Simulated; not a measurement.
**Cu₂O: the gap under strain, fitted and tested**

Plane-wave DFT, PBEsol, scalar-relativistic PAW potentials, cutoff 420 eV, no spin-orbit coupling; no spin polarisation. Cu₂O in space group Pn-3m. Strain along c alone; the other axes held, atoms relaxed (conventional cell); Kohn–Sham gaps sought over the whole zone.

```csv
strain (%),space group,gap (eV)
-3.0,P4_2/nnm,?
-2.0,P4_2/nnm,0.575
-1.0,P4_2/nnm,0.568
+0.0,Pn-3m,0.561
+1.0,P4_2/nnm,0.528
+2.0,P4_2/nnm,0.496
+3.0,P4_2/nnm,0.465
```

Question: Fit the given gaps and predict the missing one.

Answer: Next to zero the slopes are -7 meV per % on the compressed side and -33 on the stretched side. The slope drops at zero, where the strain lowers the symmetry and can split a degenerate edge, with another member setting the gap on each side, so only the side of the missing row is fitted, by a line: E_g = 0.561 -0.0070 ε eV (ε in %; scatter 0 meV). At -3.0 % this gives 0.582 eV; the run gave 0.583 eV, 1 meV away. The fit holds.

Cost: about 2.2 core-minutes for the runs cited, on Arm Neoverse V2 (shared hosts).